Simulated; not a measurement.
## FeB (Cmcm) on spinors, without spin–orbit coupling

```yaml
crystal:
  lattice:
    - [1.45245, -3.79190, 0.00000]
    - [1.45245, 3.79190, 0.00000]
    - [0.00000, 0.00000, 2.92077]
  atoms:
    - { symbol: Fe, position: [0.85423, 0.14577, 0.75000] }
    - { symbol: Fe, position: [0.14577, 0.85423, 0.25000] }
    - { symbol: B, position: [0.56661, 0.43339, 0.75000] }
    - { symbol: B, position: [0.43339, 0.56661, 0.25000] }
```

Geometry: a structure from the Materials Project; nothing is relaxed.

Functional, mesh and filling: PBE, 11×11×10 k mesh, Fermi–Dirac smearing of 0.05 eV. PAW means the program on its default frozen-core files; LAPW is all-electron LAPW. Site moments are integrated in spheres about the atoms, whose radii differ between the methods. Start moments of the first PAW run (μB): Fe1 1.5, Fe2 1.5.

The runs use spinors without spin–orbit coupling. In the held states a penalty keeps the direction of every atom that starts with a moment, the untilted ones along z, with sizes free, and the energy is taken at the target. Energies count from the run that starts parallel.

```csv
state,ΔF PAW (meV/atom),ΔF LAPW (meV/atom),"largest moment, PAW (μB)","size of M, PAW (μB/cell)",directions kept
parallel moments on spinors,0.0,0.0,1.53,3.03,yes
Fe2 tilted by 30° from z and held,+2.8,+2.8,1.49,2.85,yes
Fe2 tilted by 60° from z and held,+9.7,–,1.41,2.41,yes
Fe2 tilted by 90° from z and held,+17.6,–,1.31,1.83,yes
Fe2 tilted by 120° from z and held,+25.0,+24.8,1.25,1.24,yes
Fe2 tilted by 150° from z and held,+30.8,–,1.21,0.63,yes
start Fe1↑ Fe2↓ on spinors,+33.4,+33.1,1.19,0.00,yes
```

Q: Fit ΔF(θ) = A(1 − cos θ) + B sin²θ to the PAW points, the reversed state at 180° included. How well does a Heisenberg model do?

A: A = +16.5 and B = +1.2 meV/atom, with a worst miss of 0.6 meV/atom. B is small beside A, so bilinear exchange describes the turn well.

For the state «Fe2 tilted by 60° from z and held», by PAW: Site moments (μB): Fe1 (0.00, 0.00, 1.41); Fe2 (1.22, 0.00, 0.70); B3 (-0.01, 0.00, -0.03); B4 (-0.02, 0.00, -0.03). Cell moment 2.41 μB.

The runs typed with the search for lower states off end where their start leads. The magnetic state is the one that this cell and start allow. It needn't be the compound's measured order, which may need a larger cell or be absent.

Run times: 11 timed runs behind this (inputs of 4 atoms) took 49 s to 9.8 min of wall time each (median 75 s), on 2 threads of Arm Neoverse V2. Launch command: `dft run input.yaml --threads 2 --pin off --max-ram 6144MiB --backend cpu --events-out ev --progress --plain --runs-dir out`. The hosts were shared, so the times are rough. The program was a development build.
